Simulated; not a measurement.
# TaC (Fm-3m): notebook

Runs on TaC. Level: PBE. Tasks: single point, equation of state.

Everything below comes from runs of the program. Logs are shortened: lines on timing, memory, paths and dates and some standing lists are left out, and cuts for length are marked.

## 1. The crystal as given

The structure is cubic, space group Fm-3m (No. 225). Conventional cell: a = 4.446 Å, b = 4.446 Å, c = 4.446 Å, α = 90.00°, β = 90.00°, γ = 90.00°. Around Ta (site symmetry m-3m) lie 6 C at 2.22 Å. C (site symmetry m-3m) has 6 Ta at 2.22 Å as nearest neighbours.

## 2. Single point, PBE, 10.33 Å³/atom (volume scaled by 0.94)

Contents of input.yaml:

```yaml
crystal:
  lattice:
    - [0.0, 2.1776199197, 2.1776199197]
    - [2.1776199197, 0.0, 2.1776199197]
    - [2.1776199197, 2.1776199197, 0.0]
  atoms:
    - { symbol: Ta, position: [0.0, 0.0, 0.0] }
    - { symbol: C, position: [0.5, 0.5, 0.5] }
hamiltonian:
  xc: pbe
  pseudopotentials: { kind: paw, core: small }
kpoints:
  mp_grid: { grid: [10, 10, 10] }
scf:
  occupations: { method: fermi_dirac, width: 0.05 }
output:
  forces: true
  stress: true
  eigenvalues: true
```

Potentials or basis: built-in PAW.

The run is started by

```sh
$ dft run input.yaml --threads 2 --pin off --max-ram 5120MiB --backend cpu --events-out ev --progress --plain --runs-dir out
```

The program printed:

```text
Warning: of Ta the run reads no dataset of the core that `hamiltonian.pseudopotentials.core` asks for: this build lists none beside the file that it uses, or the input names that file
Warning: RAYON_NUM_THREADS=2 ignored (pool sized by the plan → 2); use --threads N
Engine: dft, aarch64-unknown-linux-gnu
Pseudopotentials: kind: paw
Pseudopotential: Ta, paw, valence charge 13, recommended cutoff 420 eV (normal), Ta.paw
Pseudopotential: C, paw, valence charge 4, recommended cutoff 420 eV (normal), C.paw
Functional definition: PBE
  parameter kappa = 0.804
  parameter beta = 0.06672455060314922
  exchange = pbe_x(kappa = kappa, mu = beta*pi^2/3)
  correlation = pbe_c(beta = beta)
Crystal: 2 atoms, lattice volume = 20.653 Å³
Basis set: ecut = 420 eV, 411 PW (Γ), exchange–correlation on 48×48×48 points (8 copies of the dense FFT grid, shifted against one another)
Bands: 13, of which v1, the nominal top of the filled ones, is band 9 counted from 1 (8 counted from 0)
Symmetry: 48 space group operations
Space group: Fm-3m (ITA 225), of the structure as read, at distance tolerance 2.7e-5 Å
k-points: 47 of 1000
Non-local potential: Ta, projectors of the file, l = 0: 3, l = 1: 2, l = 2: 2, l = 3: 1
Non-local potential: C, projectors of the file, l = 0: 2, l = 1: 2, l = 2: 1
PAW form: soft (Blöchl's): semilocal exchange-correlation on the pseudo side does not see the compensation charge
PAW one-centre angular grid: Ta, 590 points (default); XC on 64 Gauss nodes
PAW one-centre angular grid: C, 110 points (default); XC on 64 Gauss nodes
Initial density: superposition of atomic densities (neutral atoms: chi_scale 0, normalization atom), corrected by the library's trained network
Initial wavefunctions: pseudopotential atomic-orbital guess
Functional: x = pbe(κ = 0.804, μ = 0.2195149727645171), c = pbe(β = 0.06672455060314922)
SCF iter   1: F=—  HF=-10184.237164 eV  |F-HF|=—  |Δ(HF+E_count)|=         —  Δρ=1.84e-3  dr2=2.04e-4  ethr=1.77e-3  ⟨swp⟩=5.9  Hψ=3320  notcnv=0
preconditioner: auto → none  [insulator: Δε(μ)=0.224 eV  Ē_g=10.974 eV  σ=0.050 eV  W_gap=0.65  n_scr=8 (ndim 8)  ℏωp=24.5 eV  f_vac=0.000  D(μ)=0.23/eV (n_scr^D=0)  ε∞_Penn≈6.0]
SCF iter   2: F=—  HF=-10184.237286 eV  |F-HF|=—  |Δ(HF+E_count)|=   1.21e-4  Δρ=9.85e-4  dr2=6.08e-5  ethr=1.20e-6  ⟨swp⟩=2.5  Hψ=1350  notcnv=0
SCF iter   3: F=—  HF=-10184.237389 eV  |F-HF|=—  |Δ(HF+E_count)|=   1.04e-4  Δρ=2.05e-4  dr2=4.42e-6  ethr=3.57e-7  ⟨swp⟩=2.9  Hψ=1001  notcnv=0
SCF iter   4: F=—  HF=-10184.237387 eV  |F-HF|=—  |Δ(HF+E_count)|=   2.11e-6  Δρ=7.25e-5  dr2=5.00e-7  ethr=2.60e-8  ⟨swp⟩=2.7  Hψ=1042  notcnv=0
iter 5 did not close the SCF: its close was put off for the readings that it lacked (scf_convergence_deferred on its scf_iter line)
SCF iter   5: F=-10184.237387 eV  HF=-10184.237387 eV  |F-HF|=1.20e-9  |Δ(HF+E_count)|=   2.33e-7  Δρ=6.87e-6  dr2=3.07e-9  ethr=2.94e-9  ⟨swp⟩=2.1  Hψ=976  notcnv=0
SCF iter   6: F=-10184.237387 eV  HF=-10184.237387 eV  |F-HF|=3.22e-10  |Δ(HF+E_count)|=  2.35e-10  Δρ=2.31e-6  dr2=4.71e-10  ethr=1.81e-11  ⟨swp⟩=2.3  Hψ=1939  notcnv=0
SCF 1 converged in 6 iterations: F = -10184.237387 eV  dr2 = 4.71e-10
SCF converged after 6 iterations
Free energy (F): -10184.237387 eV
Harris-Foulkes:  -10184.237387 eV  (|F-HF|=3.22e-10)
Internal energy: -10184.235314 eV  (E = F + TS)
E sigma→0 (E₀):  -10184.236351 eV
Entropy (-TS):   -0.002073 eV (-1.036 meV/atom)
Fermi energy:    21.474225 eV
--- Per-component energies (eV) ---
  E_band       = -39.563830
  E_kinetic    = 462.873807
  E_local      = -510.679201  (includes V_loc(G=0)·N_el)
  E_nonlocal   = 42.223780
  E_hartree    = 177.592527
  E_xc         = -269.930625
  E_vxc        = -268.151034  (∫ρ·V_xc dr)
  E_paw        = -8496.768836  (= ΣΔE_a)
  E_vpaw       = -121.016655  (= ΣTr[D̂ρ^β])
  E_aug_tail   = 0.000097  (compensation charges beyond the density's cutoff)
  E_ewald      = -1589.546863
  E_smearing   = -0.002073  (= −TS)
  E_closure    = -0.000000  (closes the sum)
  Σ components = -10184.237387   (vs F -10184.237387, Δ=0.00e0)
--- Forces (eV/Å), atoms counted from 1 ---
  atom   1  Ta    -0.00000000     0.00000000     0.00000000
  atom   2  C      0.00000000     0.00000000     0.00000000
  max |Σ_I F_I| component: 3.22e-30 eV/Å
--- Stress (GPa, compression-positive) ---
       31.343700       0.000000       0.000000
       -0.000000      31.343700      -0.000000
        0.000000       0.000000      31.343700
  P = ⅓ Tr σ = 31.3437 GPa (313.437 kbar)
--- Band table (eV; the first three rows and the last of 47) ---
  k-point 0: bands = ["-47.0154", "-13.2741", "-13.2741", "-13.2741", "6.2643", "20.0773", "20.0773", "20.0773", "20.9983", "20.9983", "20.9983", "22.2840", "22.2840"]
  k-point 1: bands = ["-47.0092", "-13.3687", "-13.2831", "-13.2831", "6.5720", "18.8244", "19.2881", "19.2881", "20.6728", "20.6728", "21.6852", "24.0051", "24.0051"]
  k-point 2: bands = ["-46.9930", "-13.6093", "-13.3066", "-13.3066", "7.4293", "16.9794", "17.7794", "17.7794", "21.4378", "21.4378", "22.3116", "26.4915", "26.4915"]
  k-point 46: bands = ["-46.9284", "-13.9239", "-13.7698", "-13.6076", "9.2545", "16.2450", "16.3021", "16.4591", "22.2655", "24.2545", "26.1135", "26.9314", "28.8186"]
```

Wall time 1.2 s (2 threads of Arm Neoverse V2, shared host); peak memory 0.27 GiB.

Results:

```yaml
Free_energy: -10184.2374 eV
Pressure: 31.3 GPa
Band_gap_on_the_k_mesh: none (metal or under the smearing width)
```

Caveat: the pressure holds a Pulay correction of +0.3 GPa for the finite cutoff.

## 3. Single point, PBE, 10.55 Å³/atom (volume scaled by 0.96)

Changes to input.yaml since step 2:

```diff
@@ -2,5 +2,5 @@
   lattice:
-    - [0.0, 2.1776199197, 2.1776199197]
-    - [2.1776199197, 0.0, 2.1776199197]
-    - [2.1776199197, 2.1776199197, 0.0]
+    - [0.0, 2.1929557765, 2.1929557765]
+    - [2.1929557765, 0.0, 2.1929557765]
+    - [2.1929557765, 2.1929557765, 0.0]
   atoms:
```

Potentials or basis: built-in PAW.

The run is started by

```sh
$ dft run input.yaml --threads 2 --pin off --max-ram 5120MiB --backend cpu --events-out ev --progress --plain --runs-dir out
```

It took 0.54 s on 2 threads of Arm Neoverse V2, shared host; peak memory 0.27 GiB.

The run converged. Its results:

* Free energy: -10184.3107 eV
* Pressure: 22.2 GPa
* Band gap on the k mesh: none (metal or under the smearing width)

Caveat: the pressure holds a Pulay correction of +0.3 GPa for the finite cutoff.

## 4. Single point, PBE, 10.77 Å³/atom (volume scaled by 0.98)

Changes to input.yaml since step 3:

```diff
@@ -2,5 +2,5 @@
   lattice:
-    - [0.0, 2.1929557765, 2.1929557765]
-    - [2.1929557765, 0.0, 2.1929557765]
-    - [2.1929557765, 2.1929557765, 0.0]
+    - [0.0, 2.2080800874, 2.2080800874]
+    - [2.2080800874, 0.0, 2.2080800874]
+    - [2.2080800874, 2.2080800874, 0.0]
   atoms:
```

The run is started by

```sh
$ dft run input.yaml --threads 2 --pin off --max-ram 5120MiB --backend cpu --events-out ev --progress --plain --runs-dir out
```

Run time: 0.53 s. Hardware: 2 threads of Arm Neoverse V2, shared host; peak memory 0.27 GiB.

The run converged. Its results:

```
Free energy            : -10184.3602 eV
Pressure               : 14.0 GPa
Band gap on the k mesh : none (metal or under the smearing width)
```

Caveat: the pressure holds a Pulay correction of +0.3 GPa for the finite cutoff.

## 5. Single point, PBE, 10.99 Å³/atom

Changes to input.yaml since step 4:

```diff
@@ -2,5 +2,5 @@
   lattice:
-    - [0.0, 2.2080800874, 2.2080800874]
-    - [2.2080800874, 0.0, 2.2080800874]
-    - [2.2080800874, 2.2080800874, 0.0]
+    - [0.0, 2.223, 2.223]
+    - [2.223, 0.0, 2.223]
+    - [2.223, 2.223, 0.0]
   atoms:
```

The run is started by

```sh
$ dft run input.yaml --threads 2 --pin off --max-ram 5120MiB --backend cpu --events-out ev --progress --plain --runs-dir out
```

Run time: 0.53 s. Hardware: 2 threads of Arm Neoverse V2, shared host; peak memory 0.27 GiB.

The run converged. Its results:

```yaml
Free_energy: -10184.3883 eV
Pressure: 6.6 GPa
Band_gap_on_the_k_mesh: none (metal or under the smearing width)
```

Caveat: the pressure holds a Pulay correction of +0.3 GPa for the finite cutoff.

## 6. Single point, PBE, 11.21 Å³/atom (volume scaled by 1.02)

Changes to input.yaml since step 5:

```diff
@@ -2,5 +2,5 @@
   lattice:
-    - [0.0, 2.223, 2.223]
-    - [2.223, 0.0, 2.223]
-    - [2.223, 2.223, 0.0]
+    - [0.0, 2.2377222834, 2.2377222834]
+    - [2.2377222834, 0.0, 2.2377222834]
+    - [2.2377222834, 2.2377222834, 0.0]
   atoms:
@@ -19 +19,5 @@
   eigenvalues: true
+  write_density: true
+  write_potential: true
+  elf: true
+  volumetric_format: npy
```

Potentials or basis: built-in PAW.

The run is started by

```sh
$ dft run input.yaml --threads 2 --pin off --max-ram 5120MiB --backend cpu --events-out ev --progress --plain --runs-dir out
```

It took 0.68 s on 2 threads of Arm Neoverse V2, shared host; peak memory 0.28 GiB.

The run converged. Its results:

- Free energy: -10184.3972 eV
- Pressure: -0.1 GPa
- Band gap on the k mesh: none (metal or under the smearing width)

## 7. Single point, PBE, 11.42 Å³/atom (volume scaled by 1.04)

Changes to input.yaml since step 6:

```diff
@@ -2,5 +2,5 @@
   lattice:
-    - [0.0, 2.2377222834, 2.2377222834]
-    - [2.2377222834, 0.0, 2.2377222834]
-    - [2.2377222834, 2.2377222834, 0.0]
+    - [0.0, 2.2522533547, 2.2522533547]
+    - [2.2522533547, 0.0, 2.2522533547]
+    - [2.2522533547, 2.2522533547, 0.0]
   atoms:
```

The run is started by

```sh
$ dft run input.yaml --threads 2 --pin off --max-ram 5120MiB --backend cpu --events-out ev --progress --plain --runs-dir out
```

It took 0.69 s on 2 threads of Arm Neoverse V2, shared host; peak memory 0.28 GiB.

Results (log left out):

* Free energy: -10184.3885 eV
* Pressure: -6.1 GPa
* Band gap on the k mesh: none (metal or under the smearing width)

## 8. Single point, PBE, 11.64 Å³/atom (volume scaled by 1.06)

Contents of input.yaml:

```yaml
crystal:
  lattice:
    - [0.0, 2.2665993042, 2.2665993042]
    - [2.2665993042, 0.0, 2.2665993042]
    - [2.2665993042, 2.2665993042, 0.0]
  atoms:
    - { symbol: Ta, position: [0.0, 0.0, 0.0] }
    - { symbol: C, position: [0.5, 0.5, 0.5] }
hamiltonian:
  xc: pbe
  pseudopotentials: { kind: paw, core: small }
kpoints:
  mp_grid: { grid: [10, 10, 10] }
scf:
  occupations: { method: fermi_dirac, width: 0.05 }
output:
  forces: true
  stress: true
  eigenvalues: true
```

The run is started by

```sh
$ dft run input.yaml --threads 2 --pin off --max-ram 5120MiB --backend cpu --events-out ev --progress --plain --runs-dir out
```

Wall time 0.53 s (2 threads of Arm Neoverse V2, shared host); peak memory 0.27 GiB.

Results (log left out):

```yaml
Free_energy: -10184.3642 eV
Pressure: -11.6 GPa
Band_gap_on_the_k_mesh: none (metal or under the smearing width)
```

## 9. Equation of state, PBE

Potentials or basis: built-in PAW small core.

This step only gathers the single runs of the series.

What came out:

- Equilibrium volume: 11.20 Å³/atom
- Bulk modulus: 324 GPa
- Pressure derivative of the bulk modulus: 4.2

Energy against volume, from the lowest point:
```csv
volume (Å³/atom),energy (meV/atom)
10.326,79.89
10.546,43.25
10.766,18.50
10.985,4.42
11.205,0.00
11.425,4.33
11.645,16.50
```

The run has no spin-orbit coupling, so splittings on Ta are missing. PBE usually gives volumes a little too large and moduli too small.
